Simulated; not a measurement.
# TiSe2 (P-3m1): a series of runs

The runs below take TiSe2 through band structure, single point, equation of state, with r2SCAN+U, exchange-only PBE.

The COD entry that gives the cell may itself be a prediction, so a difference from it is no test against experiment.

Everything below comes from runs of the program. Logs are shortened: lines on timing, memory, paths and dates and some standing lists are left out, and cuts for length are marked.

**1. The structure**

The structure is trigonal, space group P-3m1 (No. 164). The conventional cell has a = 3.536 Å, b = 3.536 Å, c = 6.004 Å, α = 90.00°, β = 90.00°, γ = 120.00°. Se (site symmetry 3m) has 3 Ti at 2.55 Å as nearest neighbours. Ti (site symmetry -3m) has 6 Se at 2.55 Å as nearest neighbours.

**2. Band structure, r2SCAN+U**

input.yaml

```yaml
crystal:
  lattice:
    - [3.536, 0.0, 0.0]
    - [-1.768, 3.0622658278, 0.0]
    - [0.0, 0.0, 6.004]
  atoms:
    - { symbol: Se, position: [0.6666666667, 0.3333333333, 0.7448] }
    - { symbol: Se, position: [0.3333333333, 0.6666666667, 0.2552] }
    - { symbol: Ti, position: [0.0, 0.0, 0.0] }
hamiltonian:
  xc: r2scan
  pseudopotentials: { kind: paw }
  hubbard: { sites: [{ species: Ti, l: d, u_eff: 5.3 }] }
kpoints:
  mp_grid: { grid: [9, 9, 5] }
  band_path:
    path:
      - [[0.0, 0.0, 0.0], [0.5, 0.0, 0.0], [0.3333333333, 0.3333333333, 0.0], [0.0, 0.0, 0.0], [0.0, 0.0, 0.5], [0.5, 0.0, 0.5], [0.3333333333, 0.3333333333, 0.5], [0.0, 0.0, 0.5]]
      - [[0.5, 0.0, 0.5], [0.5, 0.0, 0.0]]
      - [[0.3333333333, 0.3333333333, 0.0], [0.3333333333, 0.3333333333, 0.5]]
    npoints: 14
scf:
  occupations: { method: fermi_dirac, width: 0.05 }
  n_extra_bands: 7
output:
  forces: true
  stress: true
  eigenvalues: true
  fatbands: true
```

Potentials or basis: built-in PAW.

On the command line:

```sh
$ dft run input.yaml --threads 2 --pin off --max-ram 5120MiB --backend cpu --events-out ev --progress --plain --runs-dir out
```

Standard output:

```text
Warning: RAYON_NUM_THREADS=2 ignored (pool sized by the plan → 2); use --threads N
Se: projections on atomic orbitals take those of the free atom [Ar] 3d10 4s2 4p4, of charge +0.00 (hamiltonian.pseudopotentials.projection_atoms); the dataset's partial waves leave at most 2.3e-6 of an orbital's norm unspanned inside its sphere
Ti: projections on atomic orbitals take those of the free atom [Ne] 3s2 3p6 3d2 4s2, of charge +0.00 (hamiltonian.pseudopotentials.projection_atoms); the dataset's partial waves leave at most 4.1e-7 of an orbital's norm unspanned inside its sphere
scf.n_extra_bands = 7 over 22 filled bands (N_el = 44.0): the run solves 29 bands
Engine: dft, aarch64-unknown-linux-gnu
Pseudopotentials: kind: paw
Pseudopotential: Se, paw, valence charge 16, recommended cutoff 500 eV (meta_gga), Se.paw
Pseudopotential: Ti, paw, valence charge 12, recommended cutoff 500 eV (meta_gga), Ti.paw
Functional definition: r2SCAN
  parameter k0 = 0.174
  parameter k1 = 0.065
  parameter a1 = 4.9479
  exchange = r2scan_x(k0 = k0, k1 = k1, a1 = a1)
  correlation = r2scan_c
Crystal: 3 atoms, lattice volume = 65.012 Å³
Basis set: ecut = 500 eV, 1653 PW (Γ), exchange–correlation on 108×108×180 points (64 copies of the dense FFT grid, shifted against one another)
Bands: 29, of which v1, the nominal top of the filled ones, is band 22 counted from 1 (21 counted from 0)
Symmetry: 12 space group operations
Space group: P-3m1 (ITA 164), of the structure as read, at distance tolerance 4.0e-5 Å
k-points: 50 of 405
Non-local potential: Se, projectors of the file, l = 0: 2, l = 1: 2, l = 2: 3, l = 3: 1
Non-local potential: Ti, projectors of the file, l = 0: 3, l = 1: 2, l = 2: 3, l = 3: 1
PAW form: soft (Blöchl's): semilocal exchange-correlation on the pseudo side does not see the compensation charge
PAW frozen core: Se, regenerated for the run's functional (the file was generated under x = pbe(κ = 0.804, μ = 0.2195149727645171), c = pbe(β = 0.06672455060314922))
PAW frozen core: Ti, regenerated for the run's functional (the file was generated under x = pbe(κ = 0.804, μ = 0.2195149727645171), c = pbe(β = 0.06672455060314922))
PAW one-centre angular grid: Se, 590 points (default); XC on 160 Gauss nodes
PAW one-centre angular grid: Ti, 590 points (default); XC on 160 Gauss nodes
Initial density: superposition of atomic densities (chi_scale 0.1, normalization cell, long waves of neutral atoms under a Hubbard term (reshape's long-wave potential 0.08 eV rms, cloud 2.80 Å wide))
Initial wavefunctions: pseudopotential atomic-orbital guess
Functional: x = r2scan, c = r2scan; τ floored in thin density (d = 2e-4 eV/Å³)
SCF iter   1: F=—  HF=-13460.013053 eV  |F-HF|=—  |Δ(HF+E_count)|=         —  Δρ=5.09e-2  dr2=5.60e0  dr2_τ=4.67e-2  ethr=3.10e-3  ⟨swp⟩=5.9  Hψ=5747  notcnv=0
preconditioner: auto → LDOS  [metal: Δε(μ)=0.075 eV  Ē_g=8.803 eV  σ=0.050 eV  W_gap=0.36  n_scr=22 (ndim 8)  ℏωp=18.4 eV  f_vac=0.013  D(μ)=0.95/eV (n_scr^D=2)  β→1.0]
SCF iter   2: F=—  HF=-13459.995754 eV  |F-HF|=—  |Δ(HF+E_count)|=   1.73e-2  Δρ=4.13e-2  dr2=2.01e0  dr2_τ=1.14e-1  ethr=3.10e-3  ⟨swp⟩=3.2  Hψ=2663  notcnv=0  defer=10
preconditioner: auto → Resta (q_TF=auto, 2.556 Å⁻¹)  ε∞=4.7  [insulator: Δε(μ)=0.891 eV  Ē_g=9.614 eV  σ=0.050 eV  W_gap=1.00  n_scr=22 (ndim 8)  ℏωp=18.4 eV  f_vac=0.047  D(μ)=0.00/eV (n_scr^D=0)  ε∞_Penn≈4.7  β→0.5]
SCF iter   3: F=—  HF=-13459.852273 eV  |F-HF|=—  |Δ(HF+E_count)|=   1.43e-1  Δρ=1.29e-2  dr2=5.58e-2  dr2_τ=4.65e-3  ethr=3.10e-3  ⟨swp⟩=2.9  Hψ=2138  notcnv=0  defer=15
SCF iter   4: F=—  HF=-13459.989967 eV  |F-HF|=—  |Δ(HF+E_count)|=   1.38e-1  Δρ=5.98e-3  dr2=2.55e-2  dr2_τ=1.15e-3  ethr=1.27e-4  ⟨swp⟩=3.0  Hψ=3055  notcnv=0  defer=42
SCF iter   5: F=—  HF=-13459.995928 eV  |F-HF|=—  |Δ(HF+E_count)|=   5.96e-3  Δρ=2.78e-3  dr2=7.28e-3  dr2_τ=4.08e-4  ethr=5.80e-5  ⟨swp⟩=2.0  Hψ=2889  notcnv=0  defer=61
SCF iter   6: F=—  HF=-13459.994075 eV  |F-HF|=—  |Δ(HF+E_count)|=   1.85e-3  Δρ=1.33e-3  dr2=2.07e-3  dr2_τ=5.53e-5  ethr=1.65e-5  ⟨swp⟩=2.0  Hψ=2703  notcnv=0  defer=61
SCF iter   7: F=—  HF=-13459.993959 eV  |F-HF|=—  |Δ(HF+E_count)|=   1.17e-4  Δρ=2.38e-4  dr2=3.57e-5  dr2_τ=2.10e-6  ethr=4.71e-6  ⟨swp⟩=2.0  Hψ=1709  notcnv=0  defer=61
SCF iter   8: F=—  HF=-13459.993981 eV  |F-HF|=—  |Δ(HF+E_count)|=   2.20e-5  Δρ=5.90e-5  dr2=3.10e-6  dr2_τ=9.31e-8  ethr=8.11e-8  ⟨swp⟩=2.2  Hψ=1995  notcnv=0  defer=61
SCF iter   9: F=—  HF=-13459.993982 eV  |F-HF|=—  |Δ(HF+E_count)|=   9.16e-7  Δρ=1.39e-5  dr2=1.00e-7  dr2_τ=2.72e-9  ethr=7.05e-9  ⟨swp⟩=2.0  Hψ=1658  notcnv=0  defer=61
SCF iter  10: F=-13459.993982 eV  HF=-13459.993982 eV  |F-HF|=1.07e-9  |Δ(HF+E_count)|=   1.22e-7  Δρ=3.31e-6  dr2=4.84e-9  dr2_τ=1.26e-10  ethr=2.27e-10  ⟨swp⟩=7.9  Hψ=6067  notcnv=0
SCF 1 converged in 10 iterations: F = -13459.993982 eV  dr2 = 4.84e-9
NSCF: frozen V_eff on 129 k-points
SCF converged after 10 iterations
Free energy (F): -13459.993982 eV
Harris-Foulkes:  -13459.993982 eV  (|F-HF|=1.07e-9)
Internal energy: -13459.993974 eV  (E = F + TS)
E sigma→0 (E₀):  -13459.993978 eV
Entropy (-TS):   -0.000008 eV (-0.003 meV/atom)
Fermi energy:    10.427715 eV
--- Per-component energies (eV) ---
  E_band       = -959.664668
  E_kinetic    = 511.321643
  E_local      = -5775.153081  (includes V_loc(G=0)·N_el)
  E_nonlocal   = -1187.253160
  E_hartree    = 2789.404113
  E_xc         = -292.257391
  E_vxc        = -347.484820  (∫ρ·V_xc dr)
  E_hubbard    = 4.046850  (on-site DFT+U / exact-exchange correction)
  E_vhub       = 1.700333  (the Hubbard potential's part of the band-sum identity)
  E_paw        = -4903.672799  (= ΣΔE_a)
  E_vpaw       = 239.112533  (= ΣTr[D̂ρ^β])
  E_aug_tail   = -0.000333  (compensation charges beyond the density's cutoff)
  E_vtau       = 19.283447  (kinetic-family band-sum trace: ∫τ·v_τ [+ j·A + Jᵃ·Aᵃ] dr)
  E_ewald      = -4602.646816
  E_core_change = -3.782998  (= ΣΔE_core)
  E_smearing   = -0.000008  (= −TS)
  E_closure    = -0.000000  (closes the sum)
  Σ components = -13459.993982   (vs F -13459.993982, Δ=0.00e0)
--- Forces (eV/Å), atoms counted from 1 ---
  atom   1  Se    -0.00000000     0.00000000    -0.06369265
  atom   2  Se     0.00000000    -0.00000000     0.06369265
  atom   3  Ti    -0.00000000    -0.00000000     0.00000000
  max |Σ_I F_I| component: 5.26e-31 eV/Å
--- Stress (GPa, compression-positive) ---
        8.247092       0.000000       0.000000
        0.000000       8.247092      -0.000000
        0.000000       0.000000       3.889908
  P = ⅓ Tr σ = 6.7947 GPa (67.947 kbar)
--- Band table (eV; the first three rows and the last of 50) ---
  k-point 0: bands = ["-51.5207", "-38.2060", "-38.2060", "-38.2057", "-38.2057", "-38.1985", "-38.1985", "-38.1982", "-38.1982", "-38.1963", "-38.1961", "-26.6332", "-26.6332", "-26.6266", "-4.9151", "-3.3694", "4.2533", "6.9170", "6.9170", "9.7711", "10.0510", "10.0510", "11.2436", "11.2436", "11.6945", "12.9329", "12.9329", "15.7803", "16.2405"]
[... 3 lines left out ...]
Occupation matrices written to <dir>
```

bands.tsv:

```text
# k_distance	band_0	band_1	band_2	band_3	band_4	band_5	band_6	band_7	band_8	band_9	band_10	band_11	band_12	band_13	band_14	band_15	band_16	band_17	band_18	band_19	band_20	band_21	band_22	band_23	band_24	band_25	band_26	band_27	band_28
# fermi_ev = 10.427715
[... 147 lines left out ...]
7.138022	-61.941370	-48.633845	-48.633112	-48.633112	-48.631887	-48.625910	-48.625910	-48.625748	-48.625670	-48.622768	-48.622768	-37.118829	-37.118829	-37.031985	-13.453554	-13.453554	-5.099211	-5.099211	-4.798279	-4.066528	-3.224061	-3.224061	1.736112	1.736112	1.773059	2.205521	2.205521	6.573197	6.573197
7.175397	-61.941371	-48.633850	-48.633112	-48.633112	-48.631881	-48.625911	-48.625911	-48.625716	-48.625702	-48.622767	-48.622767	-37.118831	-37.118831	-37.032005	-13.453508	-13.453508	-5.101908	-5.101908	-4.787434	-4.080411	-3.221339	-3.221339	1.741130	1.741130	1.773170	2.210169	2.210169	6.549821	6.549821
```

occupation_matrices:

```text
# The occupation matrices of the corrected shells as a run of the program 0.0.0 ended. An entry of
# hamiltonian.hubbard.sites starts from them by `starting_ns: <path of this file>`, where that key's refused
# combinations let it.
# Free energy -13459.993982 eV.
# projection_atom_Se: [Ar] 3d10 4s2 4p4
# projection_atom_Ti: [Ne] 3s2 3p6 3d2 4s2
format: dft-occupation-matrices/1
state: converged
spin: unpolarized
projectors: all-electron-ortho-atomic
projection_frame: null
lattice: # Å
  - [3.5360000000105223, 0.0, 0.0]
  - [-1.7680000000052611, 3.062265827790888, 0.0]
  - [0.0, 0.0, 6.004]
atoms: # fractions of the lattice vectors
  - {symbol: Se, position: [0.6666666666666666, 0.3333333333333333, 0.7448]}
  - {symbol: Se, position: [0.3333333333333333, 0.6666666666666666, 0.2552]}
  - {symbol: Ti, position: [0.0, 0.0, 0.0]}
sites: # a site counts the atoms from 0
  - {site: 2, l: d, shell: 3, starting_ns: [{spin: up, occupation_matrix: site2_d}]} # 2.413 electrons, filled orbitals 0
occupation_matrices: # on the real harmonics m = 0, +1, -1, ... of the Cartesian axes; of spinors up first
  site2_d:
    matrix:
      - [0.09096856379228789, -8.673617379884035e-19, -5.204170427930421e-18, 3.0357660829594124e-18, -6.505213034913027e-19]
      - [-8.673617379884035e-19, 0.34728433282900223, -4.336808689942018e-19, 1.0842021724855044e-19, 0.1618104246150855]
      - [-6.938893903907228e-18, 0.0, 0.3472843328290023, 0.1618104246150855, 4.336808689942018e-19]
      - [2.6020852139652106e-18, 1.0842021724855044e-19, 0.1618104246150855, 0.2103777157479827, -8.673617379884035e-19]
      - [-6.505213034913027e-19, 0.16181042461508544, 4.336808689942018e-19, -8.673617379884035e-19, 0.21037771574798272]
```

It took 16 s on 2 threads of Arm Neoverse V1, shared host; peak memory 0.62 GiB.

Results:

```yaml
Free_energy: -13459.9940 eV
Pressure: 6.8 GPa
Largest_force: 0.064 eV/Å
Band_gap_on_the_k_mesh: 0.84 eV, indirect (least direct gap 1.19 eV)
Band_gap_along_the_path: 0.82 eV, indirect (least direct gap 1.19 eV)
```

Forces on the atoms (eV/Å):
```
Se   0.000  0.000 -0.064
Se   0.000  0.000  0.064
Ti   0.000  0.000  0.000
```

Levels at the corners of the path, in eV from the valence-band top:
```csv
point,band 19,band 20,band 21,band 22,band 23,band 24,band 25,band 26
Γ,-3.13,-0.28,0.00,0.00,1.19,1.19,1.64,2.88
M,-3.27,-3.18,-3.11,-1.97,0.88,1.96,2.38,2.75
K,-4.47,-3.10,-3.10,-2.98,1.65,1.65,2.14,2.44
Γ,-3.13,-0.28,0.00,0.00,1.19,1.19,1.64,2.88
A,-3.09,-3.06,-0.21,-0.21,1.22,1.22,2.09,3.15
L,-3.33,-3.29,-1.76,-1.59,0.82,1.77,2.43,2.87
H,-4.41,-3.70,-2.84,-2.84,2.12,2.12,2.15,2.59
A,-3.09,-3.06,-0.21,-0.21,1.22,1.22,2.09,3.15
L,-3.33,-3.29,-1.76,-1.59,0.82,1.77,2.43,2.87
M,-3.27,-3.18,-3.11,-1.97,0.88,1.96,2.38,2.75
K,-4.47,-3.10,-3.10,-2.98,1.65,1.65,2.14,2.44
H,-4.41,-3.70,-2.84,-2.84,2.12,2.12,2.15,2.59
```

Eigenvalues of the final occupation matrices:
| site | spin | trace | eigenvalues |
| --- | --- | --- | --- |
| site 1 | 1 | 1.21 | 0.09 0.10 0.10 0.45 0.45 |

Caveat: the PAW data sets come from PBE, with cores solved anew for the run's functional, which leaves a small shift of forces and pressure.

**3. Single point, exchange-only PBE, 20.37 Å³/atom (volume scaled by 0.94)**

input.yaml

```yaml
crystal:
  lattice:
    - [3.4638164804, 0.0, 0.0]
    - [-1.7319082402, 2.9997530661, 0.0]
    - [0.0, 0.0, 5.8814349967]
  atoms:
    - { symbol: Se, position: [0.6666666667, 0.3333333333, 0.7448] }
    - { symbol: Se, position: [0.3333333333, 0.6666666667, 0.2552] }
    - { symbol: Ti, position: [0.0, 0.0, 0.0] }
hamiltonian:
  xc: { exchange: pbe, correlation: none }
  pseudopotentials: { kind: paw }
kpoints:
  mp_grid: { grid: [9, 9, 5] }
scf:
  occupations: { method: fermi_dirac, width: 0.05 }
output:
  forces: true
  stress: true
  eigenvalues: true
  write_density: true
  write_potential: true
  elf: true
  volumetric_format: npy
```

Potentials or basis: built-in PAW.

On the command line:

```sh
$ dft run input.yaml --threads 2 --pin off --max-ram 5120MiB --backend cpu --events-out ev --progress --plain --runs-dir out
```

Wall time 3.2 s (2 threads of Arm Neoverse V1, shared host); peak memory 0.38 GiB.

Results (log left out):

```yaml
Free_energy: -13323.6381 eV
Pressure: 20.7 GPa
Largest_force: 1.318 eV/Å
Band_gap_on_the_k_mesh: none (metal or under the smearing width)
```

Caveat: the PAW data sets come from PBE, with cores solved anew for the run's functional, which leaves a small shift of forces and pressure; forces of over 1 eV/Å show positions far from the minimum, so gaps and moduli don't describe the material at rest.

**4. Single point, exchange-only PBE, 20.80 Å³/atom (volume scaled by 0.96)**

input.yaml, as its differences from that of step 3:

```diff
@@ -2,5 +2,5 @@
   lattice:
-    - [3.4638164804, 0.0, 0.0]
-    - [-1.7319082402, 2.9997530661, 0.0]
-    - [0.0, 0.0, 5.8814349967]
+    - [3.4882103579, 0.0, 0.0]
+    - [-1.744105179, 3.0208787837, 0.0]
+    - [0.0, 0.0, 5.9228549177]
   atoms:
@@ -20,5 +20 @@
   eigenvalues: true
-  write_density: true
-  write_potential: true
-  elf: true
-  volumetric_format: npy
```

On the command line:

```sh
$ dft run input.yaml --threads 2 --pin off --max-ram 5120MiB --backend cpu --events-out ev --progress --plain --runs-dir out
```

Wall time 2.4 s (2 threads of Arm Neoverse V1, shared host); peak memory 0.38 GiB.

Results (log left out):

| Property | Result |
| --- | --- |
| Free energy | -13323.7949 eV |
| Pressure | 18.0 GPa |
| Largest force | 1.071 eV/Å |
| Band gap on the k mesh | none (metal or under the smearing width) |

Caveat: the PAW data sets come from PBE, with cores solved anew for the run's functional, which leaves a small shift of forces and pressure; forces of over 1 eV/Å show positions far from the minimum, so gaps and moduli don't describe the material at rest.

**5. Single point, exchange-only PBE, 21.24 Å³/atom (volume scaled by 0.98)**

input.yaml, as its differences from that of step 4:

```diff
@@ -2,5 +2,5 @@
   lattice:
-    - [3.4882103579, 0.0, 0.0]
-    - [-1.744105179, 3.0208787837, 0.0]
-    - [0.0, 0.0, 5.9228549177]
+    - [3.5122677413, 0.0, 0.0]
+    - [-1.7561338707, 3.0417130889, 0.0]
+    - [0.0, 0.0, 5.9637034838]
   atoms:
@@ -20 +20,5 @@
   eigenvalues: true
+  write_density: true
+  write_potential: true
+  elf: true
+  volumetric_format: npy
```

On the command line:

```sh
$ dft run input.yaml --threads 2 --pin off --max-ram 5120MiB --backend cpu --events-out ev --progress --plain --runs-dir out
```

Wall time 3.4 s (2 threads of Arm Neoverse V1, shared host); peak memory 0.39 GiB.

The run converged. Its results:

```
Free energy            : -13323.9308 eV
Pressure               : 15.5 GPa
Largest force          : 0.842 eV/Å
Band gap on the k mesh : none (metal or under the smearing width)
```

Caveat: the PAW data sets come from PBE, with cores solved anew for the run's functional, which leaves a small shift of forces and pressure.

**6. Single point, exchange-only PBE, 21.67 Å³/atom**

input.yaml, as its differences from that of step 5:

```diff
@@ -2,5 +2,5 @@
   lattice:
-    - [3.5122677413, 0.0, 0.0]
-    - [-1.7561338707, 3.0417130889, 0.0]
-    - [0.0, 0.0, 5.9637034838]
+    - [3.536, 0.0, 0.0]
+    - [-1.768, 3.0622658278, 0.0]
+    - [0.0, 0.0, 6.004]
   atoms:
@@ -20,5 +20 @@
   eigenvalues: true
-  write_density: true
-  write_potential: true
-  elf: true
-  volumetric_format: npy
```

Potentials or basis: built-in PAW.

On the command line:

```sh
$ dft run input.yaml --threads 2 --pin off --max-ram 5120MiB --backend cpu --events-out ev --progress --plain --runs-dir out
```

Wall time 2.7 s (2 threads of Arm Neoverse V1, shared host); peak memory 0.38 GiB.

Results (log left out):

```
Free energy            : -13324.0476 eV
Pressure               : 13.3 GPa
Largest force          : 0.628 eV/Å
Band gap on the k mesh : none (metal or under the smearing width)
```

Caveat: the PAW data sets come from PBE, with cores solved anew for the run's functional, which leaves a small shift of forces and pressure.

**7. Single point, exchange-only PBE, 22.10 Å³/atom (volume scaled by 1.02)**

input.yaml, as its differences from that of step 6:

```diff
@@ -2,5 +2,5 @@
   lattice:
-    - [3.536, 0.0, 0.0]
-    - [-1.768, 3.0622658278, 0.0]
-    - [0.0, 0.0, 6.004]
+    - [3.559417901, 0.0, 0.0]
+    - [-1.7797089505, 3.082546325, 0.0]
+    - [0.0, 0.0, 6.0437627482]
   atoms:
```

On the command line:

```sh
$ dft run input.yaml --threads 2 --pin off --max-ram 5120MiB --backend cpu --events-out ev --progress --plain --runs-dir out
```

Wall time 2.6 s (2 threads of Arm Neoverse V1, shared host); peak memory 0.38 GiB.

It converged, with:

- Free energy: -13324.1471 eV
- Pressure: 11.3 GPa
- Largest force: 0.428 eV/Å
- Band gap on the k mesh: none (metal or under the smearing width)

Caveat: the PAW data sets come from PBE, with cores solved anew for the run's functional, which leaves a small shift of forces and pressure.

**8. Single point, exchange-only PBE, 22.54 Å³/atom (volume scaled by 1.04)**

input.yaml, as its differences from that of step 7:

```diff
@@ -2,5 +2,5 @@
   lattice:
-    - [3.559417901, 0.0, 0.0]
-    - [-1.7797089505, 3.082546325, 0.0]
-    - [0.0, 0.0, 6.0437627482]
+    - [3.5825316519, 0.0, 0.0]
+    - [-1.791265826, 3.1025634204, 0.0]
+    - [0.0, 0.0, 6.0830090605]
   atoms:
```

On the command line:

```sh
$ dft run input.yaml --threads 2 --pin off --max-ram 5120MiB --backend cpu --events-out ev --progress --plain --runs-dir out
```

Wall time 2.6 s (2 threads of Arm Neoverse V1, shared host); peak memory 0.38 GiB.

Results (log left out):

```yaml
Free_energy: -13324.2308 eV
Pressure: 9.4 GPa
Largest_force: 0.243 eV/Å
Band_gap_on_the_k_mesh: none (metal or under the smearing width)
```

Caveat: the PAW data sets come from PBE, with cores solved anew for the run's functional, which leaves a small shift of forces and pressure.

**9. Single point, exchange-only PBE, 22.97 Å³/atom (volume scaled by 1.06)**

input.yaml, as its differences from that of step 8:

```diff
@@ -2,5 +2,5 @@
   lattice:
-    - [3.5825316519, 0.0, 0.0]
-    - [-1.791265826, 3.1025634204, 0.0]
-    - [0.0, 0.0, 6.0830090605]
+    - [3.6053509401, 0.0, 0.0]
+    - [-1.80267547, 3.1223255037, 0.0]
+    - [0.0, 0.0, 6.1217553858]
   atoms:
```

Potentials or basis: built-in PAW.

On the command line:

```sh
$ dft run input.yaml --threads 2 --pin off --max-ram 5120MiB --backend cpu --events-out ev --progress --plain --runs-dir out
```

It took 2.8 s on 2 threads of Arm Neoverse V1, shared host; peak memory 0.39 GiB.

The run converged. Its results:

```
Free energy            : -13324.3000 eV
Pressure               : 7.7 GPa
Largest force          : 0.069 eV/Å
Band gap on the k mesh : none (metal or under the smearing width)
```

Caveat: the PAW data sets come from PBE, with cores solved anew for the run's functional, which leaves a small shift of forces and pressure.

**10. Equation of state, exchange-only PBE**

This step only gathers the single runs of the series.

Results:

```yaml
Equilibrium_volume: outside the volumes run
```

Energy against volume, from the lowest point:
```
volume (Å³/atom)  energy (meV/atom)
          20.371             220.63
          20.804             168.38
          21.237             123.08
          21.671              84.13
          22.104              50.95
          22.538              23.07
          22.971               0.00
```

Caveat: the potentials were made for another functional, which shifts forces and pressure.
